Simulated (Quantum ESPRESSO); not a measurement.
TlCl under changes of volume

One of the cells (28.179 Å³/atom); the others are scaled copies at fixed shape and fractional positions:

```
Tl Cl
1.0
     3.83400    0.00000    0.00000
     0.00000    3.83400    0.00000
     0.00000    0.00000    3.83400
Tl Cl
1 1
Direct
  0.00000 0.00000 0.00000
  0.50000 0.50000 0.50000
```

```yaml
Program: Quantum ESPRESSO 7.5
Functional: PBE
Dispersion: D3(BJ)
Potentials_or_basis: PseudoDojo 0.4.1 SR PBE standard
Cutoff: 844 eV
Density_cutoff: 3374 eV
k_mesh: 7 × 7 × 7
Occupations: fermi-dirac, width 0.05 eV
Spin: no spin polarisation
```

```csv
volume (Å³/atom),energy over the lowest point (meV/atom),pressure (GPa),gap on the mesh (eV)
26.488,26.82,1.9,2.46
27.052,?,?,?
27.615,18.30,0.6,2.52
28.179,16.48,0.5,2.54
28.743,13.42,1.4,2.57
29.306,5.98,2.4,2.59
29.870,0.00,0.7,2.62
```

Task: What does the run at 27.052 Å³/atom give?

Result: Energy over the lowest point 21.45 meV/atom; pressure 1.2 GPa; gap on the mesh 2.49 eV.

The energies don't lie on one smooth curve, so no fit is given. The run at 26.488 Å³/atom lies farthest off, from a change of basis, grid or state.

Energies are extrapolated to zero smearing.

Caveats: spin-orbit coupling is left out, which as a rule narrows the gap of such compounds by several tenths of an eV; an odd mesh through Γ misses points on the zone boundary, where band edges often lie.

Run times: 7 timed runs behind this (PBE+D3(BJ) single point; inputs of 2 atoms) took 9.8 to 12 s of wall time each (median 11 s), on one thread of Arm Neoverse V2. Launch command: `OMP_NUM_THREADS=1 pw.x -in pw.in > pw.out`. The hosts were shared with other jobs.
